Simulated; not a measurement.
# Convergence of LaAs

```
La As
1.0
     0.00000    3.09908    3.09908
     3.09908    0.00000    3.09908
     3.09908    3.09908    0.00000
La As
1 1
Direct
  0.00000 0.00000 0.00000
  0.50000 0.50000 0.50000
```

Atoms are numbered in the order listed.

Structure from Materials Project entry mp-708 (possibly hypothetical), not relaxed further.

No spin–orbit coupling, which matters for the heavy atoms here.

All numbers below come from an electronic-structure code, DFT, PBEsol, all-electron LAPW, scalar-relativistic.

The runs use a Γ-centred 10×10×10 k mesh, Fermi–Dirac smearing of 0.05 eV, basis error target 1 meV/atom, no spin polarisation. One setting is then changed at a time.

```tsv
LAPW cutoff (eV)	free energy less the base's (meV/atom)	P (GPa)
168 (base)	0.0	-2.77
90	21.2	-2.64
260	-0.3	-2.77
320	-0.3	-2.77
500	-0.3	-2.77
```

Time and hardware: 5 timed runs behind this (inputs of 2 atoms) needed 8.2 to 69 s of wall time each (median 20 s), on one thread (processor not recorded). The program was a development build.
